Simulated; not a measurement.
Runs of the program on TePd. Symmetry: P6_3/mmc, No. 194, hexagonal system. Conventional cell: a = 4.152 Å, b = 4.152 Å, c = 5.672 Å, α = 90.00°, β = 90.00°, γ = 120.00°. Te (site symmetry -6m2) has 6 Pd at 2.79 Å as nearest neighbours. Around Pd (site symmetry -3m) lie 6 Te at 2.79 Å and 2 Pd at 2.84 Å.

| task | level | cell | cutoff (eV) | smearing | points for each segment of the path | gap on the mesh (eV) | pressure (GPa) |
| --- | --- | --- | --- | --- | --- | --- | --- |
| band structure | r2SCAN | as given | 500 | fermi-dirac 0.05 eV | 14 | none | 3.1 |
| band structure | revPBE | as given | 420 | fermi-dirac 0.05 eV | 14 | none | 6.5 |
| band structure | RPBE | as given | 420 | fermi-dirac 0.05 eV | 14 | none | (a) |
| single point | PBE | as given | 420 | gaussian 0.012 eV | - | none | 4.7 |
| relaxation of cell and atoms | RPBE | relaxed | 420 | fermi-dirac 0.05 eV | - | none | 0.0 |

Alike in all rows: potentials or basis built-in PAW; no spin polarisation; k mesh 7 × 7 × 5.

Question: Fill in the values left out.

Answer: (a) 7.2.

Caveats: the PAW data sets come from PBE, with cores solved anew for the run's functional, which leaves a small shift of forces and pressure (some runs); spin-orbit coupling is left out, which moves the levels of the heavy elements (some runs); the plane-wave basis is chosen anew once the cell has moved, so the energies of steps on either side of that aren't comparable (some runs).

A k mesh can miss the band edges, and the runs leave out spin-orbit coupling on Pd, Te.

A gap of «none» marks a metal or a gap under the smearing width.

Wall-clock times with 4 atoms in the input: PBE single point, 0.75 s; RPBE band structure, 2.5 s; revPBE band structure, 3.7 s; r2SCAN band structure, 4.7 s; RPBE cell relaxation, 5.3 s. They ran on 2 threads of AMD EPYC 9R45 (Zen 5). Launch command: `dft run input.yaml --threads 2 --pin off --max-ram 5632MiB --backend cpu --events-out ev --progress --plain --runs-dir out`. The times give a sense of scale, and aren't a controlled comparison. The hosts were shared, so the times are rough. The program was a development build.
